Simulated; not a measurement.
**NbW: distorted cells**

The calculation used DFT PBEsol, scalar-relativistic, plane waves, PAW.

Settings: cutoff 420 eV, Γ-centred mesh 14×14×8 on the computed 2-atom cell, Gaussian smearing of 0.10 eV; no spin polarisation.

Reference cell:

```yaml
crystal:
  lattice:
    - [1.61743, -2.27363, 0.00000]
    - [1.61743, 2.27363, 0.00000]
    - [0.00000, 0.00000, 4.59849]
  atoms:
    - { symbol: Nb, position: [0.00000, 0.00000, 0.00000] }
    - { symbol: W, position: [0.50000, 0.50000, 0.50000] }
```

Each variant moves atoms of this cell by the vectors given, if any (Å), and then applies a symmetric strain (tensor components, Cartesian axes). The reference cell isn't relaxed at this level. Energies are per atom at zero smearing, counted from the lowest variant. Pressure is positive in compression.

1. strain (xx yy zz yz xz xy, %) -1.34 -2.32 -2.92 0.39 0.19 1.00
2. no strain; moves: W2 (-0.017, 0.032, 0.026)
3. strain (xx yy zz yz xz xy, %) 1.46 1.59 0.02 -0.14 -0.24 -0.51; moves: Nb1 (0.018, -0.008, -0.023); W2 (-0.018, 0.008, 0.023)
4. strain (xx yy zz yz xz xy, %) -2.04 -2.22 -3.63 -0.49 -0.29 0.27; moves: Nb1 (0.011, 0.059, -0.002); W2 (-0.011, -0.059, 0.002)
5. strain (xx yy zz yz xz xy, %) -0.80 -0.36 -2.08 -0.60 -0.04 0.24; moves: Nb1 (0.245, 0.046, 0.020); W2 (-0.245, -0.046, -0.020)

```json
{"result": "A", "ΔE (meV/atom)": "383.4", "P (GPa)": "9.10", "largest force (eV/Å)": "2.58"}
{"result": "B", "ΔE (meV/atom)": "7.7", "P (GPa)": "10.37", "largest force (eV/Å)": "0.00"}
{"result": "C", "ΔE (meV/atom)": "36.8", "P (GPa)": "-12.81", "largest force (eV/Å)": "0.48"}
{"result": "D", "ΔE (meV/atom)": "47.7", "P (GPa)": "14.69", "largest force (eV/Å)": "0.86"}
{"result": "E", "ΔE (meV/atom)": "0.0", "P (GPa)": "-6.68", "largest force (eV/Å)": "0.36"}
```

Which variant gave which result?

A is 5, B is 1, C is 3, D is 4, E is 2. The pressure falls as the cell grows: from the smallest volume to the largest the variants are 4, 1, 5, 2, 3.

Spin–orbit coupling is left out, which can shift energies with elements as heavy as these.

Timing: 5 timed runs behind this (PBEsol single point; inputs of 2 atoms) took 27 to 52 s of wall time each (median 50 s), on one thread (processor not recorded). The program was a development build.
